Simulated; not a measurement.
## ZnIr: the effect of target pressure

Crystal: ZnIr.

```
Ir Zn
1.0
     2.77718    0.00000    0.00000
    -1.38859    2.40511    0.00000
     0.00000    0.00000    4.16386
Ir Zn
1 1
Direct
  0.00000 0.00000 0.00000
  0.66667 0.33333 0.50000
```

The cell comes from a database or a generator and needn't be the stable form of this composition.

Alike in all runs:

| Item | Value |
| --- | --- |
| Program | unnamed code |
| Task | relaxation of cell and atoms |
| Functional | PBE |
| Potentials or basis | built-in PAW |
| Cutoff | 420 eV (not typed: the program's choice for these potentials) |
| k mesh | 11 × 11 × 7 |
| Occupations | fermi-dirac, width 0.05 eV |
| Spin | no spin polarisation |

Each run relaxes the cell or the atoms first.

```csv
target pressure,relaxed volume (Å³/atom)
0 GPa,14.21
2 GPa,14.08
5 GPa,13.89
10 GPa,?
20 GPa,13.14
30 GPa,12.75
```

Q: What does the run with target pressure 10 GPa give?

A: Relaxed volume 13.62 Å³/atom.

Worked out: In Murnaghan's law V^(-B') rises as a straight line in P. The other rows fit best with B' = 5.1, V0 = 14.21 Å³/atom and B0 = 207 GPa, which gives 13.61 Å³/atom at 10 GPa, against the run's 13.62.

Caveats: the plane-wave basis is chosen anew once the cell has moved, so the energies of steps on either side of that aren't comparable.

Cost: 6 timed runs behind this (PBE cell relaxation; inputs of 2 atoms) needed 11 to 16 s of wall time each (median 11 s), on 2 threads of Arm Neoverse V1. Launch command: `dft run input.yaml --threads 2 --pin off --max-ram 5632MiB --backend cpu --events-out ev --progress --plain --runs-dir out`. The hosts were shared, so the times are rough. The program was a development build.
